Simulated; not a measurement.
LaSi3Rh:

```xyz
5
Lattice="-2.1349 2.1349 4.9346 2.1349 -2.1349 4.9346 2.1349 2.1349 -4.9346" Properties=species:S:1:pos:R:3 pbc="T T T"
La    0.0000    0.0000    9.8643
Rh    0.0000    0.0000    6.4597
Si    0.0000    2.1349    2.5859
Si    2.1349    0.0000    2.5859
Si    0.0000    0.0000    4.0655
```

The cell is a database's computed one.

Base run:

* Program: an electronic-structure code
* Functional: LDA
* Potentials or basis: built-in PAW
* Cutoff: 420 eV (not typed: the program's choice for these potentials)
* k mesh: 7 × 7 × 7
* Occupations: fermi-dirac, width 0.05 eV
* Spin: spin-orbit coupling, no magnetisation

Its results: band gap on the k mesh none (metal or under the smearing width); pressure -5.1 GPa; largest force 0.182 eV/Å.

Task: The run is repeated on the same cell with these changes: functional from LDA to PBE. What comes out?

Result: Band gap on the k mesh none (metal or under the smearing width); pressure 1.1 GPa; largest force 0.106 eV/Å.

PBE binds less tightly than LDA, so the same cell stands under more pressure.

Caveats: the PAW data sets come from PBE, with cores solved anew for the run's functional, which leaves a small shift of forces and pressure (some runs).

Wall-clock times with 5 atoms in the input: PBE band structure with spin-orbit coupling, 1.7 min; LDA band structure with spin-orbit coupling, 1.8 min. They ran on 2 threads of Intel Xeon Platinum 8488C (Sapphire Rapids). The times give a sense of scale, and aren't a controlled comparison. The hosts were shared, so the times are rough. The program was a development build.
